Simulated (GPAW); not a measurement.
Runs of GPAW 26.7.0 on AlCo. The structure is cubic, space group Pm-3m (No. 221). The conventional cell has a = 2.819 Å, b = 2.819 Å, c = 2.819 Å, α = 90.00°, β = 90.00°, γ = 90.00°. Around Co (site symmetry m-3m) lie 8 Al at 2.44 Å. Al (site symmetry m-3m) has 8 Co at 2.44 Å as nearest neighbours. The cell is a database's computed one.

```csv
task,level,potentials or basis,U,cell,k mesh,optimizer,fmax,max steps,band path,band points,pressure (GPa),moment (μB),V0 of scaled cells (Å³/atom),B0 (GPa)
relaxation of cell and atoms,SCAN,"GPAW PAW data sets (gpaw-data 1.2.1), pw",-,relaxed,8 × 8 × 8,BFGS,0.02 eV/Å,60,-,-,0.0,0.14,-,-
band structure,PBEsol+U,"PAW data sets generated in the run's folder for this functional, pw",Co d U = 8 eV,as given,9 × 9 × 9,-,-,-,"GXMGRX,MR",100,32.7,1.59,-,-
equation of state,PBEsol,"PAW data sets generated in the run's folder for this functional, pw",-,as given,9 × 9 × 9,-,-,-,-,-,-,-,11.33,194
band structure,PBEsol+U,"PAW data sets generated in the run's folder for this functional, pw",Co d U = 3 eV,as given,9 × 9 × 9,-,-,-,"GXMGRX,MR",100,0.9,(a),-,-
band structure,PBEsol+U,"PAW data sets generated in the run's folder for this functional, pw",Co d U = 6 eV,as given,9 × 9 × 9,-,-,-,"GXMGRX,MR",100,(c),(b),-,-
band structure,PBEsol+U,"PAW data sets generated in the run's folder for this functional, pw",Co d U = 2 eV,as given,9 × 9 × 9,-,-,-,"GXMGRX,MR",100,0.2,0.06,-,-
band structure,PBEsol+U,"PAW data sets generated in the run's folder for this functional, pw",Co d U = 4 eV,as given,9 × 9 × 9,-,-,-,"GXMGRX,MR",100,(d),0.62,-,-
equation of state,PBE,"GPAW PAW data sets (gpaw-data 1.2.1), pw",-,as given,9 × 9 × 9,-,-,-,-,-,-,-,11.67,179
```

Alike in all rows: spin collinear, ferromagnetic start; cutoff (eV) 600; smearing fermi-dirac 0.05 eV.

Task: Fill in the values left out.

Result: (a) 0.24; (b) 1.41; (c) 25.8; (d) 5.9.

Caveats: the U is typed as a test and isn't derived for this compound (some runs); each step starts from the last one's moments, so a moment once lost doesn't come back (some runs); the real-space grid changes only in steps as the cell moves (some runs); the PAW data sets were made with another functional, which shifts forces and pressure a little (some runs); the pressure on the cell as given is tens of GPa (some runs).

Not every run made on this cell is shown here.

Wall times with 2 atoms in the input: PBEsol+U band structure (5 runs), 42 to 51 s each; SCAN cell relaxation, 2 min; PBE equation of state, 2.3 min; PBEsol equation of state, 4.8 min. They ran on one thread of various Arm Neoverse and Intel Xeon processors. The times give a sense of scale, and aren't a controlled comparison. The hosts were shared with other jobs.
